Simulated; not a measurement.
Space group Cmcm (No. 63). a = 5.965 Å, b = 10.538 Å, c = 4.982 Å, α = 90.00°, β = 90.00°, γ = 90.00°
```
atom site symmetry x y z
  Cs    4c m2m  0.0000  0.3131  0.2500
  Cu    4a     2/m..  0.0000  0.0000  0.0000
   O    4c m2m  0.5000  0.3747  0.2500
```

Equation of state of this CsCuO structure (not necessarily the ground state), with shape and atoms relaxed at each volume where symmetry leaves them free. All numbers below come from an electronic-structure code, DFT r2SCAN, scalar-relativistic, plane waves, PAW.

Cutoff 500 eV; k points 6×6×6 on the computed 6-atom cell (Γ-centred); Gaussian smearing, width 0.02 eV; no spin polarisation.

```json
{"V (Å³/atom)": "24.531", "E − E(largest V) (meV/atom)": "0.70", "P (GPa)": "1.47", "gap on mesh (eV)": "1.25"}
{"V (Å³/atom)": "25.314", "E − E(largest V) (meV/atom)": "-4.45", "P (GPa)": "0.68", "gap on mesh (eV)": "1.30"}
{"V (Å³/atom)": "26.097", "E − E(largest V) (meV/atom)": "-6.08", "P (GPa)": "0.00", "gap on mesh (eV)": "1.31"}
{"V (Å³/atom)": "26.880", "E − E(largest V) (meV/atom)": "-4.47", "P (GPa)": "-0.63", "gap on mesh (eV)": "1.30"}
{"V (Å³/atom)": "27.663", "E − E(largest V) (meV/atom)": "0.00", "P (GPa)": "-1.18", "gap on mesh (eV)": "1.30"}
```

Q: Fit a third-order Birch–Murnaghan equation to E(V).

A: V0 = 26.09 Å³/atom, B0 = 22 GPa, B0' = 2.4.

Spin-orbit coupling is left out, which matters for the bands of heavy elements.

Cost: 5 runs of about 8.6 core-minutes in all, on Intel Xeon Platinum 8559C (Emerald Rapids) (shared hosts).